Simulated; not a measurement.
# SrC2: the effect of functional

The system is SrC2.

```
Sr C
1.0
    -2.05715    2.05715    3.38300
     2.05715   -2.05715    3.38300
     2.05715    2.05715   -3.38300
Sr C
1 2
Cartesian
  0.0000 0.0000 0.0000
  0.0000 0.0000 3.9784
  0.0000 0.0000 2.7876
```

Alike in all runs:

- Program: an electronic-structure code
- Task: band structure
- Potentials or basis: all-electron LAPW, scalar-relativistic
- Basis error allowed: 0.002 eV/atom
- k mesh: 9 × 9 × 9
- Occupations: fermi-dirac, width 0.05 eV
- Spin: no spin polarisation

| functional | cutoff | gap on the mesh (eV) | pressure (GPa) | largest force (eV/Å) |
| --- | --- | --- | --- | --- |
| LDA | 692 eV (chosen from the basis error) | ? | ? | ? |
| PBEsol | 687 eV (chosen from the basis error) | 1.85 | 5.0 | 6.59 |
| r2SCAN | 685 eV (chosen from the basis error) | 2.31 | 5.9 | 5.93 |

Question: What does the run with functional LDA give?

Answer: gap on the mesh 1.82 eV; pressure 2.5 GPa; largest force 6.00 eV/Å.

Caveats: forces of over 1 eV/Å show positions far from the minimum, so gaps and moduli don't describe the material at rest.

A k mesh can miss the band edges.

Wall-clock times with 3 atoms in the input: PBEsol band structure, 64 s; LDA band structure, 65 s; r2SCAN band structure, 69 s. They ran on 2 threads of Arm Neoverse V1. This isn't a like-for-like benchmark. The hosts were shared, and the program was a development build.
